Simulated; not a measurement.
# TiPd (Pm-3m): further runs

The runs below take TiPd through single point, equation of state, with r2SCAN.

All numbers are computed with an electronic-structure code; they aren't measurements. Logs are shortened: lines on timing, memory, paths and dates and some standing lists are left out, and cuts for length are marked.

**1. Starting point**

Symmetry: Pm-3m, No. 221, cubic system. The conventional cell has a = 3.180 Å, b = 3.180 Å, c = 3.180 Å, α = 90.00°, β = 90.00°, γ = 90.00°. Pd (site symmetry m-3m) is surrounded by 8 Ti at 2.75 Å. Ti (site symmetry m-3m) has 8 Pd at 2.75 Å as nearest neighbours.

**2. Single point, r2SCAN, 15.11 Å³/atom (volume scaled by 0.94)**

File input.yaml:

```yaml
crystal:
  lattice:
    - [3.1150838257, 0.0, 0.0]
    - [0.0, 3.1150838257, 0.0]
    - [0.0, 0.0, 3.1150838257]
  atoms:
    - { symbol: Pd, position: [0.0, 0.0, 0.0] }
    - { symbol: Ti, position: [0.5, 0.5, 0.5] }
hamiltonian:
  xc: r2scan
  pseudopotentials: { kind: paw }
kpoints:
  mp_grid: { grid: [8, 8, 8] }
scf:
  occupations: { method: fermi_dirac, width: 0.05 }
output:
  forces: true
  stress: true
  eigenvalues: true
```

Potentials or basis: built-in PAW.

Run with:

```console
dft run input.yaml --threads 2 --pin off --max-ram 5632MiB --backend cpu --events-out ev --progress --plain --runs-dir out
```

The program printed:

```text
Warning: RAYON_NUM_THREADS=2 ignored (pool sized by the plan → 2); use --threads N
Engine: dft, x86_64-unknown-linux-gnu
Pseudopotentials: kind: paw
Pseudopotential: Pd, paw, valence charge 18, recommended cutoff 500 eV (meta_gga), Pd.paw
Pseudopotential: Ti, paw, valence charge 12, recommended cutoff 500 eV (meta_gga), Ti.paw
Functional definition: r2SCAN
  parameter k0 = 0.174
  parameter k1 = 0.065
  parameter a1 = 4.9479
  exchange = r2scan_x(k0 = k0, k1 = k1, a1 = a1)
  correlation = r2scan_c
Crystal: 2 atoms, lattice volume = 30.228 Å³
Basis set: ecut = 500 eV, 751 PW (Γ), exchange–correlation on 96×96×96 points (64 copies of the dense FFT grid, shifted against one another)
Bands: 19, of which v1, the nominal top of the filled ones, is band 15 counted from 1 (14 counted from 0)
Symmetry: 48 space group operations
Space group: Pm-3m (ITA 221), of the structure as read, at distance tolerance 3.1e-5 Å
k-points: 35 of 512
Non-local potential: Pd, projectors of the file, l = 0: 2, l = 1: 2, l = 2: 2, l = 3: 1
Non-local potential: Ti, projectors of the file, l = 0: 3, l = 1: 2, l = 2: 3, l = 3: 1
PAW form: soft (Blöchl's): semilocal exchange-correlation on the pseudo side does not see the compensation charge
PAW frozen core: Pd, regenerated for the run's functional (the file was generated under x = pbe(κ = 0.804, μ = 0.2195149727645171), c = pbe(β = 0.06672455060314922))
PAW frozen core: Ti, regenerated for the run's functional (the file was generated under x = pbe(κ = 0.804, μ = 0.2195149727645171), c = pbe(β = 0.06672455060314922))
PAW one-centre angular grid: Pd, 590 points (default); XC on 160 Gauss nodes
PAW one-centre angular grid: Ti, 590 points (default); XC on 160 Gauss nodes
Initial density: superposition of atomic densities (neutral atoms: chi_scale 0, normalization atom), corrected by the library's trained network
Initial wavefunctions: pseudopotential atomic-orbital guess
Functional: x = r2scan, c = r2scan; τ floored in thin density (d = 2e-4 eV/Å³)
SCF iter   1: F=—  HF=-9491.027917 eV  |F-HF|=—  |Δ(HF+E_count)|=         —  Δρ=2.71e-2  dr2=3.40e-1  dr2_τ=3.36e-2  ethr=1.77e-3  ⟨swp⟩=5.3  Hψ=2714  notcnv=0
preconditioner: auto → none  [metal: Δε(μ)=0.034 eV  Ē_g=5.411 eV  σ=0.050 eV  W_gap=0.17  n_scr=6 (ndim 8)  ℏωp=25.3 eV  f_vac=0.000  D(μ)=2.70/eV (n_scr^D=26)  sad-step TF]
SCF iter   2: F=—  HF=-9491.021620 eV  |F-HF|=—  |Δ(HF+E_count)|=   6.30e-3  Δρ=1.23e-2  dr2=3.17e-2  dr2_τ=1.27e-2  ethr=1.13e-3  ⟨swp⟩=2.0  Hψ=1066  notcnv=0
SCF iter   3: F=—  HF=-9491.020484 eV  |F-HF|=—  |Δ(HF+E_count)|=   1.14e-3  Δρ=3.52e-3  dr2=1.94e-3  dr2_τ=2.22e-4  ethr=1.06e-4  ⟨swp⟩=2.0  Hψ=1032  notcnv=0
SCF iter   4: F=—  HF=-9491.021015 eV  |F-HF|=—  |Δ(HF+E_count)|=   5.32e-4  Δρ=2.46e-3  dr2=1.72e-3  dr2_τ=1.59e-4  ethr=6.47e-6  ⟨swp⟩=2.0  Hψ=1049  notcnv=0
SCF iter   5: F=—  HF=-9491.020957 eV  |F-HF|=—  |Δ(HF+E_count)|=   5.89e-5  Δρ=3.63e-4  dr2=9.79e-6  dr2_τ=3.12e-6  ethr=5.74e-6  ⟨swp⟩=2.5  Hψ=1050  notcnv=0
SCF iter   6: F=—  HF=-9491.020967 eV  |F-HF|=—  |Δ(HF+E_count)|=   1.08e-5  Δρ=3.11e-5  dr2=1.76e-7  dr2_τ=4.88e-8  ethr=3.26e-8  ⟨swp⟩=2.0  Hψ=1134  notcnv=0
SCF iter   7: F=-9491.020967 eV  HF=-9491.020967 eV  |F-HF|=1.09e-11  |Δ(HF+E_count)|=   5.80e-8  Δρ=4.82e-6  dr2=3.45e-9  dr2_τ=1.74e-10  ethr=3.33e-10  ⟨swp⟩=5.0  Hψ=2583  notcnv=0
SCF 1 converged in 7 iterations: F = -9491.020967 eV  dr2 = 3.45e-9
SCF converged after 7 iterations
Free energy (F): -9491.020967 eV
Harris-Foulkes:  -9491.020967 eV  (|F-HF|=1.09e-11)
Internal energy: -9490.995270 eV  (E = F + TS)
E sigma→0 (E₀):  -9491.008119 eV
Entropy (-TS):   -0.025697 eV (-12.849 meV/atom)
Fermi energy:    18.251581 eV
--- Per-component energies (eV) ---
  E_band       = -325.664810
  E_kinetic    = 789.425488
  E_local      = -2629.740037  (includes V_loc(G=0)·N_el)
  E_nonlocal   = 221.901231
  E_hartree    = 1080.471441
  E_xc         = -255.042478
  E_vxc        = -368.996506  (∫ρ·V_xc dr)
  E_paw        = -4827.553396  (= ΣΔE_a)
  E_vpaw       = -526.203598  (= ΣTr[D̂ρ^β])
  E_aug_tail   = 0.000210  (compensation charges beyond the density's cutoff)
  E_vtau       = 27.006174  (kinetic-family band-sum trace: ∫τ·v_τ [+ j·A + Jᵃ·Aᵃ] dr)
  E_ewald      = -3869.752185
  E_core_change = -0.705544  (= ΣΔE_core)
  E_smearing   = -0.025697  (= −TS)
  E_closure    = -0.000000  (closes the sum)
  Σ components = -9491.020967   (vs F -9491.020967, Δ=0.00e0)
--- Forces (eV/Å), atoms counted from 1 ---
  atom   1  Pd    -0.00000000    -0.00000000     0.00000000
  atom   2  Ti     0.00000000     0.00000000    -0.00000000
  max |Σ_I F_I| component: 4.21e-30 eV/Å
--- Stress (GPa, compression-positive) ---
        7.116973       0.000000       0.000000
       -0.000000       7.116973       0.000000
        0.000000      -0.000000       7.116973
  P = ⅓ Tr σ = 7.1170 GPa (71.170 kbar)
--- Band table (eV; the first three rows and the last of 35) ---
  k-point 0: bands = ["-69.5249", "-41.6549", "-34.3787", "-34.3787", "-34.3787", "-16.7411", "-16.7411", "-16.7411", "10.2285", "12.4389", "12.4389", "14.8663", "14.8663", "14.8663", "18.8245", "18.8245", "20.6458", "20.6458", "20.6458"]
  k-point 1: bands = ["-69.5243", "-41.6528", "-34.3868", "-34.3778", "-34.3778", "-16.7720", "-16.7398", "-16.7398", "10.5375", "12.5542", "12.6238", "14.8099", "14.8099", "14.9228", "18.6325", "18.8857", "20.2474", "20.2474", "20.5520"]
  k-point 2: bands = ["-69.5230", "-41.6477", "-34.4061", "-34.3756", "-34.3756", "-16.8460", "-16.7367", "-16.7367", "11.3791", "12.8643", "13.1230", "14.6790", "14.6790", "15.0668", "18.1378", "18.9184", "19.4882", "19.4882", "20.3188"]
  k-point 34: bands = ["-69.5140", "-41.6005", "-34.4282", "-34.4282", "-34.4282", "-16.9037", "-16.9037", "-16.9037", "13.3282", "13.3282", "13.3282", "16.1419", "16.1419", "16.3356", "16.3356", "16.3356", "20.9371", "20.9371", "25.9004"]
```

It took 5.8 s on 2 threads of Intel Xeon at 2.50GHz (Skylake/Cascade Lake), shared host; peak memory 0.39 GiB.

Results:

| Item | Value |
| --- | --- |
| Free energy | -9491.0210 eV |
| Pressure | 7.1 GPa |
| Band gap on the k mesh | none (metal or under the smearing width) |

Caveat: the PAW data sets come from PBE, with cores solved anew for the run's functional, which leaves a small shift of forces and pressure.

**3. Single point, r2SCAN, 15.44 Å³/atom (volume scaled by 0.96)**

Edit input.yaml of step 2 so:

```diff
@@ -2,5 +2,5 @@
   lattice:
-    - [3.1150838257, 0.0, 0.0]
-    - [0.0, 3.1150838257, 0.0]
-    - [0.0, 0.0, 3.1150838257]
+    - [3.1370217585, 0.0, 0.0]
+    - [0.0, 3.1370217585, 0.0]
+    - [0.0, 0.0, 3.1370217585]
   atoms:
```

Potentials or basis: built-in PAW.

Run with:

```console
dft run input.yaml --threads 2 --pin off --max-ram 5632MiB --backend cpu --events-out ev --progress --plain --runs-dir out
```

Run time: 5.4 s. Hardware: 2 threads of Intel Xeon at 2.50GHz (Skylake/Cascade Lake), shared host; peak memory 0.39 GiB.

Results (log left out):

```
Free energy            : -9491.0415 eV
Pressure               : 3.2 GPa
Band gap on the k mesh : none (metal or under the smearing width)
```

Caveat: the PAW data sets come from PBE, with cores solved anew for the run's functional, which leaves a small shift of forces and pressure.

**4. Single point, r2SCAN, 15.76 Å³/atom (volume scaled by 0.98)**

Edit input.yaml of step 3 so:

```diff
@@ -2,5 +2,5 @@
   lattice:
-    - [3.1370217585, 0.0, 0.0]
-    - [0.0, 3.1370217585, 0.0]
-    - [0.0, 0.0, 3.1370217585]
+    - [3.158657075, 0.0, 0.0]
+    - [0.0, 3.158657075, 0.0]
+    - [0.0, 0.0, 3.158657075]
   atoms:
@@ -19 +19,5 @@
   eigenvalues: true
+  write_density: true
+  write_potential: true
+  elf: true
+  volumetric_format: npy
```

Run with:

```console
dft run input.yaml --threads 2 --pin off --max-ram 5632MiB --backend cpu --events-out ev --progress --plain --runs-dir out
```

Wall time 6.2 s (2 threads of Intel Xeon at 2.50GHz (Skylake/Cascade Lake), shared host); peak memory 0.4 GiB.

It converged, with:

```yaml
Free_energy: -9491.0469 eV
Pressure: -0.4 GPa
Band_gap_on_the_k_mesh: none (metal or under the smearing width)
```

Caveat: the PAW data sets come from PBE, with cores solved anew for the run's functional, which leaves a small shift of forces and pressure.

**5. Single point, r2SCAN, 16.08 Å³/atom**

Edit input.yaml of step 4 so:

```diff
@@ -2,5 +2,5 @@
   lattice:
-    - [3.158657075, 0.0, 0.0]
-    - [0.0, 3.158657075, 0.0]
-    - [0.0, 0.0, 3.158657075]
+    - [3.18, 0.0, 0.0]
+    - [0.0, 3.18, 0.0]
+    - [0.0, 0.0, 3.18]
   atoms:
@@ -19,5 +19 @@
   eigenvalues: true
-  write_density: true
-  write_potential: true
-  elf: true
-  volumetric_format: npy
```

Run with:

```console
dft run input.yaml --threads 2 --pin off --max-ram 5632MiB --backend cpu --events-out ev --progress --plain --runs-dir out
```

Run time: 7.5 s. Hardware: 2 threads of Intel Xeon at 2.50GHz (Skylake/Cascade Lake), shared host; peak memory 0.4 GiB.

It converged, with:

```yaml
Free_energy: -9491.0390 eV
Pressure: -3.5 GPa
Band_gap_on_the_k_mesh: none (metal or under the smearing width)
```

Caveat: the PAW data sets come from PBE, with cores solved anew for the run's functional, which leaves a small shift of forces and pressure.

**6. Single point, r2SCAN, 16.40 Å³/atom (volume scaled by 1.02)**

Edit input.yaml of step 5 so:

```diff
@@ -2,5 +2,5 @@
   lattice:
-    - [3.18, 0.0, 0.0]
-    - [0.0, 3.18, 0.0]
-    - [0.0, 0.0, 3.18]
+    - [3.2010602164, 0.0, 0.0]
+    - [0.0, 3.2010602164, 0.0]
+    - [0.0, 0.0, 3.2010602164]
   atoms:
```

Potentials or basis: built-in PAW.

Run with:

```console
dft run input.yaml --threads 2 --pin off --max-ram 5632MiB --backend cpu --events-out ev --progress --plain --runs-dir out
```

Run time: 8.2 s. Hardware: 2 threads of Intel Xeon at 2.50GHz (Skylake/Cascade Lake), shared host; peak memory 0.4 GiB.

Results (log left out):

```yaml
Free_energy: -9491.0190 eV
Pressure: -6.3 GPa
Band_gap_on_the_k_mesh: none (metal or under the smearing width)
```

Caveat: the PAW data sets come from PBE, with cores solved anew for the run's functional, which leaves a small shift of forces and pressure.

**7. Single point, r2SCAN, 16.72 Å³/atom (volume scaled by 1.04)**

Edit input.yaml of step 6 so:

```diff
@@ -2,5 +2,5 @@
   lattice:
-    - [3.2010602164, 0.0, 0.0]
-    - [0.0, 3.2010602164, 0.0]
-    - [0.0, 0.0, 3.2010602164]
+    - [3.2218469041, 0.0, 0.0]
+    - [0.0, 3.2218469041, 0.0]
+    - [0.0, 0.0, 3.2218469041]
   atoms:
@@ -19 +19,5 @@
   eigenvalues: true
+  write_density: true
+  write_potential: true
+  elf: true
+  volumetric_format: npy
```

Run with:

```console
dft run input.yaml --threads 2 --pin off --max-ram 5632MiB --backend cpu --events-out ev --progress --plain --runs-dir out
```

Wall time 9.3 s (2 threads of Intel Xeon at 2.50GHz (Skylake/Cascade Lake), shared host); peak memory 0.41 GiB.

Results (log left out):

```yaml
Free_energy: -9490.9884 eV
Pressure: -8.9 GPa
Band_gap_on_the_k_mesh: none (metal or under the smearing width)
```

Caveat: the PAW data sets come from PBE, with cores solved anew for the run's functional, which leaves a small shift of forces and pressure.

**8. Single point, r2SCAN, 17.04 Å³/atom (volume scaled by 1.06)**

File input.yaml:

```yaml
crystal:
  lattice:
    - [3.2423687753, 0.0, 0.0]
    - [0.0, 3.2423687753, 0.0]
    - [0.0, 0.0, 3.2423687753]
  atoms:
    - { symbol: Pd, position: [0.0, 0.0, 0.0] }
    - { symbol: Ti, position: [0.5, 0.5, 0.5] }
hamiltonian:
  xc: r2scan
  pseudopotentials: { kind: paw }
kpoints:
  mp_grid: { grid: [8, 8, 8] }
scf:
  occupations: { method: fermi_dirac, width: 0.05 }
output:
  forces: true
  stress: true
  eigenvalues: true
```

Run with:

```console
dft run input.yaml --threads 2 --pin off --max-ram 5632MiB --backend cpu --events-out ev --progress --plain --runs-dir out
```

Wall time 7.5 s (2 threads of Intel Xeon at 2.50GHz (Skylake/Cascade Lake), shared host); peak memory 0.4 GiB.

It converged, with:

| Property | Result |
| --- | --- |
| Free energy | -9490.9483 eV |
| Pressure | -11.1 GPa |
| Band gap on the k mesh | none (metal or under the smearing width) |

Caveat: the PAW data sets come from PBE, with cores solved anew for the run's functional, which leaves a small shift of forces and pressure.

**9. Equation of state, r2SCAN**

Potentials or basis: built-in PAW.

This step only gathers the single runs of the series.

What came out:

- Equilibrium volume: 15.72 Å³/atom
- Bulk modulus: 165 GPa
- Pressure derivative of the bulk modulus: 4.6

Energy against volume, from the lowest point:
```
volume (Å³/atom)  energy (meV/atom)
          15.114              12.96
          15.436               2.70
          15.757               0.00
          16.079               3.95
          16.400              13.92
          16.722              29.23
          17.043              49.29
```

Caveat: the PAW data sets were made with another functional, which shifts forces and pressure a little.
